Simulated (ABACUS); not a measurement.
## CuI (Marshite): single point with TASK

The system is CuI (Marshite).

```
I Cu
1.0
     0.00000    3.03150    3.03150
     3.03150    0.00000    3.03150
     3.03150    3.03150    0.00000
I Cu
1 1
Cartesian
  0.0000 0.0000 0.0000
  4.5473 4.5473 4.5473
```

```json
{
  "Program": "ABACUS 3.10.1",
  "Task": "single point",
  "Functional": "TASK",
  "Potentials or basis": "SG15 ONCV 1.2 PBE",
  "Cutoff": "1442 eV",
  "Density cutoff": "5769 eV",
  "Basis": "plane waves",
  "k mesh": "5 × 5 × 5",
  "Occupations": "fermi-dirac, width 0.05 eV",
  "Spin": "no spin polarisation"
}
```

```yaml
Pressure: 263.4 GPa
Band_gap_on_the_k_mesh: 2.84 eV, direct
```

Levels at points of the mesh, in eV from the valence-band top:
| k point | band 14 | band 15 | band 16 | band 17 | band 18 | band 19 | band 20 | band 21 | band 22 | band 23 |
| --- | --- | --- | --- | --- | --- | --- | --- | --- | --- | --- |
| (0.00, 0.00, 0.00) | -1.51 | -1.51 | 0.00 | 0.00 | 0.00 | 2.84 | 8.34 | 8.34 | 8.34 | 12.13 |

Run time: 58 s on 4 MPI ranks on Intel(R) Xeon(R) Platinum 8488C (Sapphire Rapids), on a shared host, peak memory 0.64 GiB a rank.

Caveat: the pressure on the cell as given is tens of GPa; the potentials were made for another functional, which shifts forces and pressure; spin-orbit coupling is left out, which moves the levels of the heavy elements.
